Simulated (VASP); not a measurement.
Runs of VASP 6.6.1 on NbIr. It takes space group P4/mmm (No. 123, tetragonal). The conventional cell has a = 2.850 Å, b = 2.850 Å, c = 3.861 Å, α = 90.00°, β = 90.00°, γ = 90.00°. Around Ir (site symmetry 4/mmm) lie 8 Nb at 2.79 Å and 4 Ir at 2.85 Å. Nb (site symmetry 4/mmm) has 8 Ir at 2.79 Å and 4 Nb at 2.85 Å as nearest neighbours. 

```csv
level,gap on the mesh (eV),pressure (GPa),relaxed volume (Å³/atom)
vdW-DF2,none,0.0,17.23
optPBE-vdW,none,0.0,16.19
optB86b-vdW,none,0.0,15.82
optB88-vdW,none,0.0,(a)
rev-vdW-DF2,none,0.0,(c)
BEEF-vdW,none,0.0,(b)
vdW-DF,none,0.0,16.56
vdW-DF-cx,none,0.1,15.64
```

Alike in all rows: task relaxation of cell and atoms; potentials or basis VASP PAW PBE potentials, release 64 (Ir, Nb_sv); no spin polarisation; cell relaxed; k mesh 9 × 9 × 7; cutoff (eV) 600; smearing fermi-dirac 0.05 eV.

Problem. Fill in the values left out.

Solution. (a) 16.08; (b) 16.13; (c) 15.83.

Caveats: the PAW data sets were made with another functional, which shifts forces and pressure a little.

A k mesh can miss the band edges, and the runs leave out spin-orbit coupling on Ir, Nb.

A gap of «none» marks a metal or a gap under the smearing width.

Timing: 8 timed runs behind this (inputs of 2 atoms) needed 94 s to 5.4 min of wall time each (median 3.9 min), on one MPI rank of Intel Xeon Platinum 8488C (Sapphire Rapids). For example: optB86b-vdW cell relaxation, 94 s; vdW-DF2 cell relaxation, 5.4 min. The times give a sense of scale, and aren't a controlled comparison. The hosts were shared with other jobs.
